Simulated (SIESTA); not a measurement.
# SnS (Pnma) in SIESTA: further runs, part 2 of 2

SIESTA 5.4.2.

### 3 Single point, PBE, 23.22 Å³/atom

Input file SnS.fdf:

```
SystemName                      SnS
SystemLabel                     SnS
NumberOfSpecies                 2
NumberOfAtoms                   8
%block ChemicalSpeciesLabel
  1  50 Sn
  2  16 S
%endblock ChemicalSpeciesLabel

LatticeConstant                 1.0 Ang
%block LatticeVectors
    11.0486300930     0.0000000000     0.0000000000
     0.0000000000     3.9331150161     0.0000000000
     0.0000000000     0.0000000000     4.2754252521
%endblock LatticeVectors
AtomicCoordinatesFormat         Fractional
%block AtomicCoordinatesAndAtomicSpecies
     0.8806000000     0.7500000000     0.8802000000  1  Sn
     0.6194000000     0.2500000000     0.3802000000  1  Sn
     0.3806000000     0.7500000000     0.6198000000  1  Sn
     0.1194000000     0.2500000000     0.1198000000  1  Sn
     0.1492000000     0.7500000000     0.5207000000  2  S
     0.3508000000     0.2500000000     0.0207000000  2  S
     0.6492000000     0.7500000000     0.9793000000  2  S
     0.8508000000     0.2500000000     0.4793000000  2  S
%endblock AtomicCoordinatesAndAtomicSpecies

%block kgrid.MonkhorstPack
    3   0   0  0.0
    0   7   0  0.0
    0   0   6  0.0
%endblock kgrid.MonkhorstPack
XC.Functional                   GGA
XC.Authors                      PBE
PAO.BasisSize                   TZDP
PAO.EnergyShift                 0.002 Ry
Mesh.Cutoff                     500 Ry
OccupationFunction              FD
ElectronicTemperature           0.05 eV
MaxSCFIterations                120
SCF.MustConverge                false
SCF.Mixer.Method                Pulay
SCF.Mixer.Weight                0.25
SCF.Mixer.History               8
SCF.DM.Tolerance                5.0e-05
SCF.H.Tolerance                 1.0e-03 eV
WriteForces                     true
Charge.Mulliken                 end
%block PAO.PolarizationScheme
  Sn non-perturbative
  S non-perturbative
%endblock PAO.PolarizationScheme
```

Potentials or basis: PseudoDojo 0.4 standard (PBE files), TZDP (energy shift 0.002 Ry).

Launch:

```console
> siesta SnS.fdf > SnS.out 2>&1
```

Results (log left out):

| Property | Result |
| --- | --- |
| Free energy | -9781.0142 eV |
| Pressure | 6.2 GPa |
| Largest force | 0.566 eV/Å |
| Band gap on the k mesh | 0.83 eV, indirect (least direct gap 0.89 eV) |

Caveat: semicore shells carry a single zeta, which can move pressures by several GPa and volumes by a few percent; spin-orbit coupling is left out, which moves the levels of the heavy elements; an odd mesh through Γ misses points on the zone boundary, where band edges often lie; the basis of atomic orbitals isn't converged, which shifts pressures, moduli and gaps.

### 4 Single point, PBE, 23.71 Å³/atom

Changes to SnS.fdf since step 3:

```diff
@@ -11,5 +11,5 @@
 %block LatticeVectors
-    11.0486300930     0.0000000000     0.0000000000
-     0.0000000000     3.9331150161     0.0000000000
-     0.0000000000     0.0000000000     4.2754252521
+    11.1248299498     0.0000000000     0.0000000000
+     0.0000000000     3.9602408045     0.0000000000
+     0.0000000000     0.0000000000     4.3049118752
 %endblock LatticeVectors
```

Launch:

```console
> siesta < SnS.fdf > SnS.out 2>&1
```

The run converged. Its results:

- Free energy: -9781.1448 eV
- Pressure: 4.7 GPa
- Largest force: 0.415 eV/Å
- Band gap on the k mesh: 0.90 eV, indirect (least direct gap 0.95 eV)

Caveat: semicore shells carry a single zeta, which can move pressures by several GPa and volumes by a few percent; spin-orbit coupling is left out, which moves the levels of the heavy elements; an odd mesh through Γ misses points on the zone boundary, where band edges often lie; the basis of atomic orbitals isn't converged, which shifts pressures, moduli and gaps.

### 5 Single point, PBE, 24.19 Å³/atom

Changes to SnS.fdf since step 4:

```diff
@@ -11,5 +11,5 @@
 %block LatticeVectors
-    11.1248299498     0.0000000000     0.0000000000
-     0.0000000000     3.9602408045     0.0000000000
-     0.0000000000     0.0000000000     4.3049118752
+    11.2000000000     0.0000000000     0.0000000000
+     0.0000000000     3.9870000000     0.0000000000
+     0.0000000000     0.0000000000     4.3340000000
 %endblock LatticeVectors
```

Launch:

```console
> siesta SnS.fdf > SnS.out 2>&1
```

The run converged. Its results:

```yaml
Free_energy: -9781.2403 eV
Pressure: 3.3 GPa
Largest_force: 0.270 eV/Å
Band_gap_on_the_k_mesh: 0.97 eV, indirect (least direct gap 1.01 eV)
```

Caveat: semicore shells carry a single zeta, which can move pressures by several GPa and volumes by a few percent; spin-orbit coupling is left out, which moves the levels of the heavy elements; an odd mesh through Γ misses points on the zone boundary, where band edges often lie; the basis of atomic orbitals isn't converged, which shifts pressures, moduli and gaps.

### 6 Single point, PBE, 24.68 Å³/atom

Changes to SnS.fdf since step 5:

```diff
@@ -11,5 +11,5 @@
 %block LatticeVectors
-    11.2000000000     0.0000000000     0.0000000000
-     0.0000000000     3.9870000000     0.0000000000
-     0.0000000000     0.0000000000     4.3340000000
+    11.2741743471     0.0000000000     0.0000000000
+     0.0000000000     4.0134047430     0.0000000000
+     0.0000000000     0.0000000000     4.3627028232
 %endblock LatticeVectors
```

Potentials or basis: PseudoDojo 0.4 standard (PBE files), TZDP (energy shift 0.002 Ry).

Launch:

```console
> siesta < SnS.fdf > SnS.out 2>&1
```

The run converged. Its results:

- Free energy: -9781.3046 eV
- Pressure: 2.1 GPa
- Largest force: 0.168 eV/Å
- Band gap on the k mesh: 1.02 eV, indirect (least direct gap 1.06 eV)

Caveat: semicore shells carry a single zeta, which can move pressures by several GPa and volumes by a few percent; spin-orbit coupling is left out, which moves the levels of the heavy elements; an odd mesh through Γ misses points on the zone boundary, where band edges often lie; the basis of atomic orbitals isn't converged, which shifts pressures, moduli and gaps.

### 7 Single point, PBE, 25.16 Å³/atom

Changes to SnS.fdf since step 6:

```diff
@@ -11,5 +11,5 @@
 %block LatticeVectors
-    11.2741743471     0.0000000000     0.0000000000
-     0.0000000000     4.0134047430     0.0000000000
-     0.0000000000     0.0000000000     4.3627028232
+    11.3473853228     0.0000000000     0.0000000000
+     0.0000000000     4.0394665430     0.0000000000
+     0.0000000000     0.0000000000     4.3910328562
 %endblock LatticeVectors
```

Launch:

```console
> siesta SnS.fdf > SnS.out 2>&1
```

It converged, with:

```yaml
Free_energy: -9781.3400 eV
Pressure: 0.9 GPa
Largest_force: 0.087 eV/Å
Band_gap_on_the_k_mesh: 1.05 eV, indirect (least direct gap 1.11 eV)
```

Caveat: semicore shells carry a single zeta, which can move pressures by several GPa and volumes by a few percent; spin-orbit coupling is left out, which moves the levels of the heavy elements; an odd mesh through Γ misses points on the zone boundary, where band edges often lie; the basis of atomic orbitals isn't converged, which shifts pressures, moduli and gaps.

### 8 Single point, PBE, 25.64 Å³/atom

Changes to SnS.fdf since step 7:

```diff
@@ -11,5 +11,5 @@
 %block LatticeVectors
-    11.3473853228     0.0000000000     0.0000000000
-     0.0000000000     4.0394665430     0.0000000000
-     0.0000000000     0.0000000000     4.3910328562
+    11.4196636111     0.0000000000     0.0000000000
+     0.0000000000     4.0651963230     0.0000000000
+     0.0000000000     0.0000000000     4.4190019724
 %endblock LatticeVectors
```

Launch:

```console
> siesta < SnS.fdf > SnS.out 2>&1
```

The run converged. Its results:

```yaml
Free_energy: -9781.3502 eV
Pressure: -0.1 GPa
Largest_force: 0.101 eV/Å
Band_gap_on_the_k_mesh: 1.07 eV, indirect (least direct gap 1.15 eV)
```

Caveat: semicore shells carry a single zeta, which can move pressures by several GPa and volumes by a few percent; spin-orbit coupling is left out, which moves the levels of the heavy elements; an odd mesh through Γ misses points on the zone boundary, where band edges often lie; the basis of atomic orbitals isn't converged, which shifts pressures, moduli and gaps.

### 9 Equation of state, PBE

Potentials or basis: PseudoDojo 0.4 standard (PBE files), TZDP (energy shift 0.002 Ry).

No new run: the results of the series are fitted here.

What came out:

- Equilibrium volume: 25.60 Å³/atom (rough: see the caveat)
- Bulk modulus at fixed shape and positions: 51 GPa (rough)

Energy against volume, from the lowest point:
```
volume (Å³/atom)  energy (meV/atom)
          22.740              63.17
          23.224              42.00
          23.708              25.68
          24.192              13.74
          24.675               5.70
          25.159               1.27
          25.643               0.00
```

Caveat: the minimum lies near or beyond the end of the volumes run; semicore shells carry a single zeta, which can move pressures by several GPa and volumes by a few percent; the cell was scaled at fixed shape and fractional positions, which overstates the stiffness of a crystal with free parameters, most of all of layers and chains; the basis of atomic orbitals isn't converged, which shifts pressures, moduli and gaps.
